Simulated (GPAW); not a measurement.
# ZrO2 (Fm-3m) in GPAW: further runs

Aim: see how the results for ZrO2 move with the level of theory and the settings. Levels: r2SCAN, LDA+U. Tasks: elastic constants, optical spectrum.

Program: GPAW 26.7.0. These are calculated values, not measurements. Logs are shortened: lines on timing, memory, paths and dates and some standing lists are left out, and cuts for length are marked. The log counts tension as positive stress, the text compression.

**1. The structure**

It takes space group Fm-3m (No. 225, cubic). Conventional cell: a = 5.090 Å, b = 5.090 Å, c = 5.090 Å, α = 90.00°, β = 90.00°, γ = 90.00°. Zr (site symmetry m-3m) is surrounded by 8 O at 2.20 Å. Around O (site symmetry -43m) lie 4 Zr at 2.20 Å.

Measurements of this composition are mostly on another form, of space group No. 14.

**2. Elastic constants, r2SCAN, 10.99 Å³/atom**

run.py reads:

```python
import json
import numpy as np
import spglib
from ase.constraints import FixSymmetry
from ase.filters import FrechetCellFilter
from ase.io import write
from ase.optimize import BFGS
from ase.spacegroup import crystal
from ase.stress import full_3x3_to_voigt_6_stress, voigt_6_to_full_3x3_strain, voigt_6_to_full_3x3_stress
from ase.units import GPa
from gpaw import GPAW, PW

# Zr 4a
# O 8c
atoms = crystal(['Zr', 'O'],
                basis=[[0.0, 0.0, 0.0],
                       [0.25, 0.25, 0.75]],
                spacegroup=225, setting=1,  # Fm-3m
                cellpar=[5.09014541, 5.09014541, 5.09014541, 90.0, 90.0, 90.0],
                primitive_cell=True)

calc = GPAW(mode=PW(800),
            xc='MGGA_X_R2SCAN+MGGA_C_R2SCAN',
            kpts={'size': (8, 8, 8), 'gamma': True},
            occupations={'name': 'fermi-dirac', 'width': 0.05},
            nbands=24,
            convergence={'density': 1e-06, 'eigenstates': 1e-09},
            maxiter=150,
            txt='gpaw.txt')
atoms.calc = calc
atoms.set_constraint(FixSymmetry(atoms))
BFGS(FrechetCellFilter(atoms), trajectory='relax.traj', logfile='-').run(fmax=0.005, steps=40)
atoms.set_constraint()
energy = atoms.get_potential_energy()
forces = atoms.get_forces()
stress = atoms.get_stress()
calc.write('gs.gpw')
write('result.traj', atoms)
print('Cell:', atoms.cell.cellpar().round(4))
print(atoms.get_scaled_positions().round(5))

gpts = tuple(int(n) for n in calc.get_number_of_grid_points())
cell = atoms.cell[:].T
dataset = spglib.get_symmetry((atoms.cell[:], atoms.get_scaled_positions(), atoms.numbers), symprec=1e-4)
rotations = [cell @ w @ np.linalg.inv(cell) for w in dataset['rotations']]
strains, clamped, relaxed = [], [], []
for v in [0, 3]:
    for e in (-0.005, 0.005):
        voigt = np.zeros(6)
        voigt[v] = e
        F = voigt_6_to_full_3x3_strain(voigt)
        a = atoms.copy()
        a.set_cell(atoms.cell[:] @ F, scale_atoms=True)
        c = GPAW(mode=PW(800),
                 xc='MGGA_X_R2SCAN+MGGA_C_R2SCAN',
                 kpts={'size': (8, 8, 8), 'gamma': True},
                 occupations={'name': 'fermi-dirac', 'width': 0.05},
                 nbands=24,
                 convergence={'density': 1e-06, 'eigenstates': 1e-09},
                 maxiter=150,
                 gpts=gpts,
                 txt=f'strain-{v}{e:+.3f}.txt')
        a.calc = c
        s0 = s1 = a.get_stress() - stress
        BFGS(a, logfile=None).run(fmax=0.003, steps=25)
        s1 = a.get_stress() - stress
        print(v, e, 'clamped', (s0 / GPa).round(3), 'relaxed', (s1 / GPa).round(3), flush=True)
        for R in rotations:  # images under the point group
            eps = R @ (F - np.eye(3)) @ R.T
            strains.append(full_3x3_to_voigt_6_stress(eps) * [1, 1, 1, 2, 2, 2])
            for s, rows in ((s0, clamped), (s1, relaxed)):
                rows.append(full_3x3_to_voigt_6_stress(R @ voigt_6_to_full_3x3_stress(s) @ R.T))

C0, C = (np.linalg.lstsq(np.array(strains), np.array(s), rcond=None)[0].T / GPa for s in (clamped, relaxed))
print('Clamped-ion Cij (GPa):')
print(C0.round(1))
print('Relaxed-ion Cij (GPa):')
print(C.round(1))
json.dump({'clamped': C0.tolist(), 'relaxed': C.tolist()}, open('elastic.json', 'w'))
```

Potentials or basis: GPAW PAW data sets (gpaw-data 1.2.1), pw.

On the command line:

```bash
$ OMP_NUM_THREADS=1 python run.py
```

gpaw.txt:

```text
__  _  _
 | _ |_)|_||  |
 |__||  | ||/\| - 26.7.0

Input parameters:
  mode=PW(ecut=800.0),
  convergence={'density': 1e-06, 'eigenstates': 1e-09},
  kpts=MonkhorstPack(size=(8, 8, 8), gamma=True),
  maxiter=150,
  nbands=24,
  occupations=Occupations(name='fermi-dirac', width=0.05),
  xc=XC(name='MGGA_X_R2SCAN+MGGA_C_R2SCAN')

Diagonalizing LCAO Hamiltonian
Converting LCAO to pw mode

                   O

           O

       Zr

Atoms  # Å, Bohr magnetons
|   | symbol |        x |        y |        z |    initial magnetic moments |
|---|--------|----------|----------|----------|-----------------------------|
| 0 |     Zr | 0.000000 | 0.000000 | 0.000000 | ( 0.0000,  0.0000,  0.0000) |
| 1 |      O | 3.817609 | 3.817609 | 3.817609 | ( 0.0000,  0.0000,  0.0000) |
| 2 |      O | 1.272536 | 1.272536 | 1.272536 | ( 0.0000,  0.0000,  0.0000) |

Unit cell  # Å
| periodic |        x |        y |        z |  lengths |    angles |
|----------|----------|----------|----------|----------|-----------|
|      yes | 0.000000 | 2.545073 | 2.545073 | 3.599276 | 60.000000 |
|      yes | 2.545073 | 0.000000 | 2.545073 | 3.599276 | 60.000000 |
|      yes | 2.545073 | 2.545073 | 0.000000 | 3.599276 | 60.000000 |
[... 185 lines left out ...]
SCF iterations
|iter     | |      energy | eigst |  dens |
|---------|-|-------------|-------|-------|
|iter:   1| |  -55.580844 | +0.09 |       |
|iter:   2| |  -45.091928 | -1.18 | -0.80 |
|iter:   3| |  -43.241613 | -0.34 | -0.84 |
|iter:   4| |  -42.218251 | -1.27 | -1.10 |
|iter:   5| |  -42.227939 | -2.32 | -1.62 |
|iter:   6| |  -42.210686 | -2.96 | -2.00 |
|iter:   7| |  -42.210718 | -4.60 | -3.06 |
|iter:   8| |  -42.210722c| -6.37 | -3.65 |
|iter:   9| |  -42.210723c| -6.98 | -4.20 |
|iter:  10| |  -42.210723c| -8.56 | -5.27 |
|iter:  11| |  -42.210723c| -9.61c| -5.69 |
|iter:  12| |  -42.210723c|-10.60c| -6.57c|

Converged in 12 steps
Energy contributions relative to reference atoms: (reference = -101975.275837)

Energy contributions:
  Kinetic:          19.550146
  Coulomb:         -23.141380
  Zero:              0.490775
  External:          0.000000
  Xc:              -39.110263
  Entropy:          -0.000000
  Spinorbit:         0.000000
  ----------------------------
  Free energy:     -42.210723
  Extrapolated:    -42.210723

dipole moment: (-18.631711, -18.631711, -18.631711)  # |e|*Ang

Fermi level: 10.311
Eigenvalues  # (at kpt = [0.000, 0.000, 0.000])
| band index |      eig [eV] | occ [0-2] |
|------------|---------------|-----------|
|          0 |       -41.747 |     2.000 |
|        ... |               |           |
|          4 |       -11.328 |     2.000 |
|          5 |        -8.798 |     2.000 |
|          6 |         2.524 |     2.000 |
|          7 |         2.524 |     2.000 |
|          8 |         2.524 |     2.000 |
|          9 |         7.288 |     2.000 |
[... 8 lines left out ...]
|         18 |        23.074 |     0.000 |
|         19 |        23.074 |     0.000 |
|        ... |               |           |
|         23 |        32.695 |     0.000 |

Gap: 3.892 eV
Transition (v -> c):
  (s=0, k=24, n=11, [0.50, 0.50, 0.00]) -> (s=0, k=0, n=12, [0.00, 0.00, 0.00])
Direct/indirect transitions are different
Direct gap: 4.293 eV
Transition at: (s=0, k=24, n=11, [0.50, 0.50, 0.00])

Stress tensor  # eV/Ang^3
|         x |        y |         z |
|-----------|----------|-----------|
|  0.009137 | 0.000000 | -0.000000 |
|  0.000000 | 0.009137 |  0.000000 |
| -0.000000 | 0.000000 |  0.009137 |

Forces  # eV/Ang
|        x |        y |        z |
|----------|----------|----------|
|  0.00000 | -0.00000 | -0.00000 |  # Zr   0
| -0.00000 |  0.00000 |  0.00000 |  # O    1
|  0.00000 | -0.00000 | -0.00000 |  # O    2

Interpolating wave functions to new cell

                   O

           O

       Zr

Atoms  # Å, Bohr magnetons
|   | symbol |        x |        y |        z |    initial magnetic moments |
|---|--------|----------|----------|----------|-----------------------------|
| 0 |     Zr | 0.000000 | 0.000000 | 0.000000 | ( 0.0000,  0.0000,  0.0000) |
| 1 |      O | 3.815784 | 3.815784 | 3.815784 | ( 0.0000,  0.0000,  0.0000) |
| 2 |      O | 1.271928 | 1.271928 | 1.271928 | ( 0.0000,  0.0000,  0.0000) |

Unit cell  # Å
| periodic |        x |        y |        z |  lengths |    angles |
|----------|----------|----------|----------|----------|-----------|
|      yes | 0.000000 | 2.543856 | 2.543856 | 3.597556 | 60.000000 |
|      yes | 2.543856 | 0.000000 | 2.543856 | 3.597556 | 60.000000 |
|      yes | 2.543856 | 2.543856 | 0.000000 | 3.597556 | 60.000000 |
[... 185 lines left out ...]
SCF iterations
|iter     | |      energy | eigst |  dens |
|---------|-|-------------|-------|-------|
|iter:   1| |  -51.914621 | -0.94 |       |
|iter:   2| |  -42.210518 | -1.36 | -1.82 |
|iter:   3| |  -42.211112 | -3.75 | -2.91 |
|iter:   4| |  -42.211137c| -5.86 | -2.88 |
|iter:   5| |  -42.211347c| -4.13 | -2.87 |
|iter:   6| |  -42.210970c| -4.89 | -2.88 |
|iter:   7| |  -42.211014c| -6.49 | -3.47 |
|iter:   8| |  -42.211039c| -6.44 | -3.68 |
|iter:   9| |  -42.211040c| -7.77 | -4.47 |
|iter:  10| |  -42.211040c| -8.34 | -4.69 |
|iter:  11| |  -42.211040c| -9.11c| -4.68 |
|iter:  12| |  -42.211040c| -8.37 | -4.69 |
|iter:  13| |  -42.211040c| -9.49c| -5.25 |
|iter:  14| |  -42.211040c|-10.18c| -6.18c|

Converged in 14 steps
Energy contributions relative to reference atoms: (reference = -101975.275837)

Energy contributions:
  Kinetic:          19.810661
  Coulomb:         -23.350542
  Zero:              0.489994
  External:          0.000000
  Xc:              -39.161154
  Entropy:          -0.000000
  Spinorbit:         0.000000
  ----------------------------
  Free energy:     -42.211040
  Extrapolated:    -42.211040

dipole moment: (-18.622382, -18.622382, -18.622382)  # |e|*Ang

Fermi level: 9.163
Eigenvalues  # (at kpt = [0.000, 0.000, 0.000])
| band index |      eig [eV] | occ [0-2] |
|------------|---------------|-----------|
|          0 |       -41.722 |     2.000 |
|        ... |               |           |
|          4 |       -11.317 |     2.000 |
|          5 |        -8.782 |     2.000 |
|          6 |         2.533 |     2.000 |
|          7 |         2.533 |     2.000 |
|          8 |         2.533 |     2.000 |
|          9 |         7.305 |     2.000 |
[... 8 lines left out ...]
|         18 |        23.104 |     0.000 |
|         19 |        23.104 |     0.000 |
|        ... |               |           |
|         23 |        32.735 |     0.000 |

Gap: 3.897 eV
Transition (v -> c):
  (s=0, k=24, n=11, [0.50, 0.50, 0.00]) -> (s=0, k=0, n=12, [0.00, 0.00, 0.00])
Direct/indirect transitions are different
Direct gap: 4.298 eV
Transition at: (s=0, k=24, n=11, [0.50, 0.50, 0.00])

Stress tensor  # eV/Ang^3
|        x |         y |         z |
|----------|-----------|-----------|
| 0.006895 |  0.000000 |  0.000000 |
| 0.000000 |  0.006895 | -0.000000 |
| 0.000000 | -0.000000 |  0.006895 |

Forces  # eV/Ang
|        x |        y |        z |
|----------|----------|----------|
|  0.00000 | -0.00000 |  0.00000 |  # Zr   0
| -0.00000 | -0.00000 | -0.00000 |  # O    1
|  0.00000 | -0.00000 | -0.00000 |  # O    2

Interpolating wave functions to new cell

                   O

           O

       Zr

Atoms  # Å, Bohr magnetons
|   | symbol |        x |        y |        z |    initial magnetic moments |
|---|--------|----------|----------|----------|-----------------------------|
| 0 |     Zr | 0.000000 | 0.000000 | 0.000000 | ( 0.0000,  0.0000,  0.0000) |
| 1 |      O | 3.810211 | 3.810211 | 3.810211 | ( 0.0000,  0.0000,  0.0000) |
| 2 |      O | 1.270070 | 1.270070 | 1.270070 | ( 0.0000,  0.0000,  0.0000) |

Unit cell  # Å
| periodic |        x |        y |        z |  lengths |    angles |
|----------|----------|----------|----------|----------|-----------|
|      yes | 0.000000 | 2.540140 | 2.540140 | 3.592301 | 60.000000 |
|      yes | 2.540140 | 0.000000 | 2.540140 | 3.592301 | 60.000000 |
|      yes | 2.540140 | 2.540140 | 0.000000 | 3.592301 | 60.000000 |
[... 185 lines left out ...]
SCF iterations
|iter     | |      energy | eigst |  dens |
|---------|-|-------------|-------|-------|
|iter:   1| |  -51.943216 | -0.89 |       |
|iter:   2| |  -42.210770 | -1.35 | -1.77 |
|iter:   3| |  -42.211348 | -3.78 | -2.81 |
|iter:   4| |  -42.211233c| -4.97 | -2.85 |
|iter:   5| |  -42.211273c| -5.05 | -3.08 |
|iter:   6| |  -42.211291c| -6.83 | -3.44 |
|iter:   7| |  -42.211331c| -6.08 | -3.52 |
|iter:   8| |  -42.211337c| -6.80 | -4.06 |
|iter:   9| |  -42.211337c| -8.07 | -4.62 |
|iter:  10| |  -42.211337c| -9.72c| -4.89 |
|iter:  11| |  -42.211337c|-10.27c| -4.97 |
|iter:  12| |  -42.211337c| -9.27c| -5.08 |
|iter:  13| |  -42.211337c| -9.63c| -6.01c|

Converged in 13 steps
Energy contributions relative to reference atoms: (reference = -101975.275837)

Energy contributions:
  Kinetic:          20.610372
  Coulomb:         -23.992229
  Zero:              0.487616
  External:          0.000000
  Xc:              -39.317096
  Entropy:          -0.000000
  Spinorbit:         0.000000
  ----------------------------
  Free energy:     -42.211337
  Extrapolated:    -42.211337

dipole moment: (-18.593883, -18.593883, -18.593883)  # |e|*Ang

Fermi level: 9.249
Eigenvalues  # (at kpt = [0.000, 0.000, 0.000])
| band index |      eig [eV] | occ [0-2] |
|------------|---------------|-----------|
|          0 |       -41.646 |     2.000 |
|        ... |               |           |
|          4 |       -11.285 |     2.000 |
|          5 |        -8.734 |     2.000 |
|          6 |         2.561 |     2.000 |
|          7 |         2.561 |     2.000 |
|          8 |         2.561 |     2.000 |
|          9 |         7.357 |     2.000 |
[... 8 lines left out ...]
|         18 |        23.196 |     0.000 |
|         19 |        23.196 |     0.000 |
|        ... |               |           |
|         23 |        32.857 |     0.000 |

Gap: 3.911 eV
Transition (v -> c):
  (s=0, k=24, n=11, [0.50, 0.50, 0.00]) -> (s=0, k=0, n=12, [0.00, 0.00, 0.00])
Direct/indirect transitions are different
Direct gap: 4.315 eV
Transition at: (s=0, k=24, n=11, [0.50, 0.50, 0.00])

Stress tensor  # eV/Ang^3
|         x |         y |         z |
|-----------|-----------|-----------|
| -0.000044 | -0.000000 |  0.000000 |
| -0.000000 | -0.000044 |  0.000000 |
|  0.000000 |  0.000000 | -0.000044 |

Forces  # eV/Ang
|        x |        y |        z |
|----------|----------|----------|
|  0.00000 |  0.00000 | -0.00000 |  # Zr   0
|  0.00000 | -0.00000 | -0.00000 |  # O    1
| -0.00000 | -0.00000 | -0.00000 |  # O    2

# Writing to gs.gpw (mode='')
```

Wall time 24 min (1 thread of Arm Neoverse V2, shared host); peak memory 1.1 GiB.

What came out:

```yaml
Free_energy: -42.2113 eV
Relaxed_volume: 10.93 Å³/atom
Relaxed_cell: a = 3.592 Å, b = 3.592 Å, c = 3.592 Å, α = 60.00°, β = 60.00°, γ = 60.00°
Space_group_after_relaxing_to_0.05_Å: Fm-3m (No. 225)
Pressure_after_relaxing: 0.0 GPa
Band_gap_on_the_k_mesh: 3.91 eV, indirect (least direct gap 4.32 eV)
Elastic_constants_C11_C12_C44: 567, 100, 70 GPa
Voigt_bulk_modulus: 256 GPa
Bulk_modulus_Hill: 256 GPa
Shear_modulus_Hill: 116 GPa
Young's_modulus: 303 GPa
Poisson's_ratio_from_the_elastic_constants: 0.30
```

Caveat: the density grid can change from cell to cell, which puts small steps into energies and stress; the PAW data sets were made with another functional, which shifts forces and pressure a little.

(Part 1 of 2 ends here.)
